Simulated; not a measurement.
**AlGaN₂ films: biaxial stress and wafer bow**

Plane-wave DFT, LDA, scalar-relativistic PAW potentials, cutoff 420 eV, no spin-orbit coupling; no spin polarisation. AlGaN₂ in space group P-4m2, a structure that wasn't matched to a measured phase, strained equally along a and b of the conventional cell, with c and the atoms relaxed within the symmetry (a film with c along the normal). Stress is the in-plane mean, tension positive.

| strain (%) | stress (GPa) | E − E(0) (meV/atom) |
| --- | --- | --- |
| -6.0 | ? | 78.1 |
| -4.0 | -13.06 | 32.9 |
| -2.0 | -6.03 | 7.8 |
| +0.0 | 0.01 | 0.0 |
| +2.0 | 5.16 | 7.0 |
| +4.0 | 9.58 | 26.6 |
| +6.0 | 13.42 | 56.7 |

Problem. Fit the stress, get the biaxial modulus and predict the missing row.

Solution. A parabola through the given rows is σ = -0.05 + 2.834 ε -0.1001 ε² GPa (ε in %), so M = dσ/dε = 283 GPa at zero. It predicts -20.66 GPa at -6.0 %; the run gave -21.24 GPa. The miss is 0.58 GPa, so the fit holds even one step beyond its range. The negative square term means that the film is stiffer in compression than in tension. The energies check it: E/V = Mε² at small strain, and a cubic fit with V = 10.64 Å³/atom gives M = 282 GPa, in agreement.

Problem. How much does a 50 nm film at +0.2 % strain bow a 300 mm Si(001) wafer 775 μm thick?

Solution. The fit, without its small constant, gives σ = 0.56 GPa. Stoney's formula, κ = 6σt_f/(M_s t_s²) with M_s = 180.5 GPa for Si(001) (literature), gives |κ| = 1.55×10⁻³ m⁻¹ and a bow κr²/2 = 17.4 μm at r = 150 mm, with the film side concave (tension pulls the edges up). This assumes a single-crystal or fully textured, unrelaxed film at 0 K.

Cost: about 3.5 core-minutes for the runs cited, on Arm Neoverse V1 (shared hosts).

The in-plane response stiffens steadily under compression and softens under tension, and the energies show the same asymmetry: 78.1 meV/atom at -6.0 % against 56.7 meV/atom at +6.0 %. This is ordinary bond anharmonicity. Short-range repulsion rises steeply as the polar-covalent Al–N and Ga–N bonds are squeezed, while their restoring force weakens as they are stretched. Because c is free to relax, part of the imposed strain is taken up by the Poisson response and by bond-angle changes, so the biaxial modulus is lower than it would be with c clamped.

At the small strain used for the wafer, this anharmonicity hardly matters, and the bow is governed by the linear modulus and the assumed mismatch. The modulus belongs to a tetragonal ordered cell and shouldn't be carried over to the usual c-plane wurtzite nitride films, whose hexagonal basal plane has a different elastic response. Nor does the smooth stress curve show that a film could sustain the larger strains without cracking or forming dislocations.
